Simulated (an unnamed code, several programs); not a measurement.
A 10-atom cell of MgCO3 started from a crystallographic database, relaxed with PBE in the unnamed code (plane waves, PAW): space group R-3c (No. 167), trigonal; conventional cell a = 4.687 Å, c = 15.222 Å, 9.65 Å³ an atom. Mg is surrounded by 6 O at 2.13 Å; C is surrounded by 3 O at 1.29 Å; O is surrounded by 1 C at 1.29 Å and 2 Mg at 2.13 Å. The cell was then scaled with its shape and fractional coordinates held, which makes it stiffer than a relaxed compression. Calculated for a static, non-magnetic cell.

```
V (Å³/atom)  E (meV/atom)
      9.074         22.20
      9.363          5.28
      9.653          0.00
     10.232         17.89
```

Q: Pass a cubic E = c₀ + c₁u + c₂u² + c₃u³, with u = V − 9.580 Å³, through these points.

A: c₀ = 0.32, c₁ = -8.822, c₂ = 62.282, c₃ = -11.3679 (meV and Å³).

Q: Where is the minimum, and what bulk modulus follows?

A: dE/du = 0 at u = +0.072, so V₀ = 9.65 Å³. B = V₀ d²E/dV² = 9.65 × (2c₂ + 6c₃u) = 9.65 × 119.636 = 1155 meV/Å³, and 1 meV/Å³ is 0.16022 GPa: 185 GPa. A third-order Birch-Murnaghan fit to all five points gives 9.65 Å³ and 183 GPa.

Q: Predict the energy and the pressure at the withheld volume, 9.942 Å³.

A: With u = +0.362: E ≈ 4.75 meV and P = −dE/dV ≈ -5.10 GPa. The run gives 4.65 meV and, from its stress, -5.07 GPa.

Cost: 5 of the runs behind this (PBE single point; inputs of 10 atoms) took 3 to 3.3 s of wall time each (median 3 s), on 2 threads of Arm Neoverse V2. Launch command: `dft run input.yaml --threads 2 --pin off --max-ram 3686MiB --backend cpu --events-out ev --progress --plain --runs-dir out`. The hosts were shared with other jobs. The unnamed code was a development build.
